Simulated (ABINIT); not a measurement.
The system is TaC.

```
Ta C
1.0
     0.00000    2.22300    2.22300
     2.22300    0.00000    2.22300
     2.22300    2.22300    0.00000
Ta C
1 1
Direct
  0.00000 0.00000 0.00000
  0.50000 0.50000 0.50000
```

Program: ABINIT 10.8.3 (patched build). Alike in all runs: cell as given; smearing fermi-dirac 0.05 eV. Hardware: 1 thread of Arm Neoverse V2 (shared host).

Question: Order these runs on this cell by their wall time, lowest first.
A. task single point; level PBEsol; potentials or basis JTH PAW PBE v2.0; spin off; k mesh 13 × 13 × 13; cutoff (eV) 517; fine-grid cutoff 1034.03 eV; mesh quality not flagged
B. task single point; level LDA; potentials or basis JTH PAW LDA v2.0; spin off; k mesh 6 × 6 × 6; cutoff (eV) 544; fine-grid cutoff 1088.46 eV; mesh quality coarse
C. task band structure; level HCTH407; potentials or basis JTH PAW PBE v2.0; spin SOC, no magnetisation; k mesh 10 × 10 × 10; cutoff (eV) 517; fine-grid cutoff 1034.03 eV; mesh quality not flagged

Answer: B (4.6 s), A (26 s), C (160 s).

Caveats: some runs use coarse meshes.

Runs at the PBE level aren't shown here.
